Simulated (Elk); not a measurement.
Structure from Materials Project entry mp-865430 (possibly hypothetical), not relaxed further.

A run on YTe: DFT, AM05, all-electron APW+lo, Dirac cores, scalar-relativistic bands (Elk 11.2.3 with local patches). The input:

```
tasks
  0
  110
  115
  15
  195

xctype
  30

rgkmax
  8.0

gmaxvr
  16.0

lmaxapw
  10

lmaxo
  7

lmaxi
  3

nrmtscf
  2.0

nempty
  8

epspot
  1e-06

epsengy
  1e-05

maxscl
  120

hmaxvr
  6.0

lradstp
  4

swidth
  0.001

reducebf
  0.5

spinpol
  .true.

tforce
  .true.

sppath
  './'

avec
  7.76506200110 0.00000000000 0.00000000000
  -3.88253100054 6.72474095490 0.00000000000
  0.00000000000 0.00000000000 7.67543636860

atoms
  2
  'Y.in'
  1
  0.000000000000 0.000000000000 0.000000000000   0.000 0.000 -0.500
  'Te.in'
  1
  0.333333333333 0.666666666667 0.500000000000   0.000 0.000 0.000

ngridk
  9 9 8
```

Sphere radii set in the species files: Te 2.60, Y 2.60 bohr.

Messages:

```
Error(init0): requested spin-polarised run with spin-unpolarised
 exchange-correlation functional
```

Task: Did this run give a result to trust?

Result: No result was made: Error(init0): requested spin-polarised run with spin-unpolarised exchange-correlation functional.

Time and hardware: the Elk run behind this (2 atoms in its input) lasted 0.02 s of wall time on one thread (processor not recorded). The command was `OMP_NUM_THREADS=1 elk`.
